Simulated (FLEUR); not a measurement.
Runs of FLEUR MaX-R8.1 (later development tree) on FeSi2 (Linzhiite). The structure is tetragonal, space group P4/mmm (No. 123). The conventional cell has a = 2.684 Å, b = 2.684 Å, c = 5.128 Å, α = 90.00°, β = 90.00°, γ = 90.00°. Around Fe (site symmetry 4/mmm) lie 8 Si at 2.35 Å and 4 Fe at 2.68 Å. Around Si (site symmetry 4mm) lie 4 Fe at 2.35 Å and 5 Si at 2.36 to 2.68 Å. 

```tsv
level	U	gap on the mesh (eV)	moment (μB)
PBEsol+U	Fe d U = 6 eV	none	(c)
LDA+U	Fe d U = 2 eV	none	0.14
LDA+U	Fe d U = 5 eV	none	1.62
PBEsol+U	Fe d U = 2 eV	none	0.14
PBEsol+U	Fe d U = 4 eV	none	1.52
PBEsol+U	Fe d U = 5 eV	none	(b)
LDA+U	Fe d U = 4 eV	none	(a)
LDA+U	Fe d U = 8 eV	none	2.16
LDA+U	Fe d U = 6 eV	none	1.82
LDA+U	Fe d U = 1 eV	none	0.10
```

Alike in all rows: task single point; potentials or basis all-electron, FLAPW; spin collinear, ferromagnetic start; cell as given; k mesh 8 × 8 × 4; smearing fermi-dirac 0.05 eV; kmax 5.13 1/bohr.

Estimate the missing entries.

(a) 1.31; (b) 1.70; (c) 1.87.

Caveats: the U is typed as a test and isn't derived for this compound.

A gap of «none» marks a metal or a gap under the smearing width.

Wall time of the runs with 3 atoms in the input: PBEsol+U single point (4 runs), 5.4 to 14 min each; LDA+U single point (6 runs), 5.8 to 11 min each. They ran on one thread of Arm Neoverse V2. Launch command: `inpgen -f crystal.txt -profile fastHighL; fleur_MPI`. Each time covers all that its run computed. The hosts were shared with other jobs, which can slow a run.
